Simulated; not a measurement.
**Elastic constants of TaRu at 2 GPa (stress–strain coefficients): input and output**

The calculation used DFT PBE, scalar-relativistic, plane waves, PAW.

Launched with:
```bash
dft run input.yaml --threads 1 --pin off --max-ram 3072MiB --backend cpu --events-out ev --progress --plain --runs-dir out
```

Input (bare energies are in eV):
```yaml
crystal:
  lattice:
    - [3.0530328997, 0.0, 0.0]
    - [0.0, 3.0530328997, 0.0]
    - [0.0, 0.0, 3.4081876973]
  atoms:
    - { symbol: Ta, position: [0.5, 0.5, 0.5] }
    - { symbol: Ru, position: [0.0, 0.0, 0.0] }
basis:
  ecutwfc: 420
kpoints:
  mp_grid: { grid: [14, 14, 12] }
hamiltonian:
  xc: pbe
scf:
  occupations: { method: fermi_dirac, width: 0.15 }
output:
  forces: true
  stress: true
  eigenvalues: true
elastic:
  mode: relaxed_ion
  amplitude: 0.005
```

From the output:
```
--- Elastic constants: 4 strain directions × 4 members + reference (group order 16) ---
  dense FFT box of the reference and of every strained cell: 24×24×24
  strains applied: 11, 33, 23, 12; error gains: componentwise 1.00 (the most a stress slope's error grows in a printed constant), spectral 1.41 (1 for all six strains in a standard setting)
  C = ∂σ_k/∂η_j (tension-positive GPa; Voigt order 11 22 33 23 13 12):
       380.630    188.192    212.927      0.000      0.000     -0.000
       188.192    380.630    212.927      0.000      0.000     -0.000
       212.927    212.927    348.223      0.000      0.000     -0.000
         0.000      0.000      0.000     73.425      0.000      0.000
         0.000      0.000      0.000      0.000     73.425      0.000
        -0.000      0.000      0.000      0.000      0.000     69.235
  reference stress σ⁰ (GPa):     -2.006     -2.006     -1.992     -0.000     -0.000     -0.000
  C* (energy form; C + prestress term) asymmetry max|C*_kj − C*_jk| = 1.385e-2 GPa — a small one proves nothing (zero by symmetry where the batch's group is 432, −43m or m−3m); a large one is finite-difference/SCF noise where every solve ...
  moduli (Voigt/Reuss/Hill, GPa): K = 259.73/259.70/259.71   G = 76.25/75.09/75.67   E = 206.91   ν = 0.367
  mechanically stable: yes (min eigenvalue of sym C = 69.24 GPa)
  strain η (Voigt 11):  stress-route row diagonal C_11 = 380.63 GPa, energy-path curvature d²(F+E_count+ΔE)/dδ²/Ω₀ = 380.62 GPa
    cells at ±δ against ±2δ: C31 213.05 and 213.44 GPa, apart by 0.10 % of the column's largest entry
         δ    σ_11 (GPa) F (eV) n_scf n_hpsi n_pw
    -1.000e-2      -5.9686      -15811.6191662       9  175819    632   relax 0 steps, max|allowed force component| 1.97e-31 eV/Å
    -5.000e-3      -3.9487      -15811.6240725       4  141539    635   relax 0 steps, max|allowed force component| 3.16e-30 eV/Å
     5.000e-3      -0.1432      -15811.6280762       6  175581    643   relax 0 steps, max|allowed force component| 0.00e0 eV/Å
     1.000e-2       1.6378      -15811.6273283       7  143037    643   relax 0 steps, max|allowed force component| 3.16e-30 eV/Å
  strain η (Voigt 33):  stress-route row diagonal C_33 = 348.22 GPa, energy-path curvature d²(F+E_count+ΔE)/dδ²/Ω₀ = 348.22 GPa
    cells at ±δ against ±2δ: C33 348.06 and 347.57 GPa, apart by 0.14 % of the column's largest entry
         δ    σ_33 (GPa) F (eV) n_scf n_hpsi n_pw
    -1.000e-2      -5.5185      -15811.6195863       9   99557    632   relax 0 steps, max|allowed force component| 6.31e-29 eV/Å
    -5.000e-3      -3.7451      -15811.6241770       5   82778    643   relax 0 steps, max|allowed force component| 3.16e-30 eV/Å
     5.000e-3      -0.2645      -15811.6281334       6   97614    643   relax 0 steps, max|allowed force component| 3.16e-30 eV/Å
     1.000e-2       1.4329      -15811.6275502       7   80836    643   relax 0 steps, max|allowed force component| 1.31e-28 eV/Å
  strain η (Voigt 23):  stress-route row diagonal C_44 = 73.42 GPa, energy-path curvature d²(F+E_count+ΔE)/dδ²/Ω₀ = 74.44 GPa
    cells at ±δ against ±2δ: C44 73.45 and 73.51 GPa, apart by 0.09 % of the column's largest entry
         δ    σ_23 (GPa) F (eV) n_scf n_hpsi n_pw
    -1.000e-2      -0.7351      -15811.6262806       8  282805    639   relax 0 steps, max|allowed force component| 7.10e-30 eV/Å
    -5.000e-3      -0.3672      -15811.6268333       5  247732    643   relax 0 steps, max|allowed force component| 0.00e0 eV/Å
     5.000e-3       0.3672      -15811.6268333       5  244857    643   relax 0 steps, max|allowed force component| 0.00e0 eV/Å
     1.000e-2       0.7351      -15811.6262806       6  208628    639   relax 0 steps, max|allowed force component| 3.39e-29 eV/Å
  strain η (Voigt 12):  stress-route row diagonal C_66 = 69.24 GPa, energy-path curvature d²(F+E_count+ΔE)/dδ²/Ω₀ = 70.25 GPa
    cells at ±δ against ±2δ: C66 69.24 and 69.27 GPa, apart by 0.04 % of the column's largest entry
         δ    σ_12 (GPa) F (eV) n_scf n_hpsi n_pw
    -1.000e-2      -0.6927      -15811.6263245       8  161072    632   relax 0 steps, max|allowed force component| 1.95e-29 eV/Å
    -5.000e-3      -0.3462      -15811.6268436       4  116679    639   relax 0 steps, max|allowed force component| 3.94e-31 eV/Å
     5.000e-3       0.3462      -15811.6268436       4  114508    639   relax 0 steps, max|allowed force component| 0.00e0 eV/Å
     1.000e-2       0.6927      -15811.6263245       6  122478    632   relax 0 steps, max|allowed force component| 5.52e-29 eV/Å
```

The run took 3.7 min on 1 thread of Arm Neoverse V2 (shared host), peak memory 0.66 GiB.

In a metal, frequencies and elastic constants depend on the k mesh and the smearing, soft modes and shear constants most. Spin–orbit coupling is left out, which can shift energies with elements as heavy as these.